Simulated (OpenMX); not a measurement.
Runs of OpenMX 3.8.5 on ScS. The structure is cubic, space group Fm-3m (No. 225). The conventional cell has a = 5.166 Å, b = 5.166 Å, c = 5.166 Å, α = 90.00°, β = 90.00°, γ = 90.00°. Around Sc (site symmetry m-3m) lie 6 S at 2.58 Å. Around S (site symmetry m-3m) lie 6 Sc at 2.58 Å. 

```csv
task,potentials or basis,cell,k mesh,gap on the mesh (eV),pressure (GPa),largest force (eV/Å)
single point,"OpenMX 2013 PBE set, Sc7.0-s2p2d1, S7.0-s2p2d1, grid cutoff 560 Ry","atom 1 moved by [0.0, -0.0354, -0.0354] A",7 × 7 × 7,none,-,0.39
single point,"OpenMX 2013 PBE set, Sc7.0-s2p2d1, S7.0-s2p2d1, grid cutoff 560 Ry",as given,7 × 7 × 7,none,4.6,-
single point,"OpenMX 2013 PBE set, Sc7.0-s2p2d1, S7.0-s2p2d1, grid cutoff 560 Ry","atom 2 moved by [0.0, -0.0354, -0.0354] A",7 × 7 × 7,none,-,0.39
single point,"OpenMX 2013 PBE set, Sc7.0-s2p2d1, S7.0-s2p2d1, grid cutoff 560 Ry","atom 2 moved by [0.0, 0.0354, 0.0354] A",7 × 7 × 7,none,-,0.39
single point,"OpenMX 2013 PBE set, Sc7.0-s2p2d1, S7.0-s2p2d1, grid cutoff 560 Ry","atom 1 moved by [0.0, 0.0354, 0.0354] A",7 × 7 × 7,none,-,0.39
single point,"OpenMX 2013 PBE set, Sc7.0-s3p2d2, S7.0-s2p2d1f1, grid cutoff 400 Ry",as given,9 × 9 × 9,none,(a),-
```

Alike in all rows: level PBE; no spin polarisation; smearing fermi-dirac 0.05 eV.

Problem. Fill in the values left out.

Solution. (a) 4.5.

Caveats: the basis of atomic orbitals isn't converged, which shifts pressures, moduli and gaps; the transition metal has a single d function, too few for pressures, volumes and moments (some runs).

A gap of «none» marks a metal or a gap under the smearing width.

Timing: 6 timed runs behind this (PBE single point; inputs of 2 atoms) took 76 s to 7.6 min of wall time each (median 77 s), on one thread of Intel Xeon Platinum 8259CL (Skylake/Cascade Lake) or Intel Xeon Platinum 8488C (Sapphire Rapids). Launch command: `openmx ScS.dat -nt 1 > ScS.std`. The hosts were shared with other jobs.
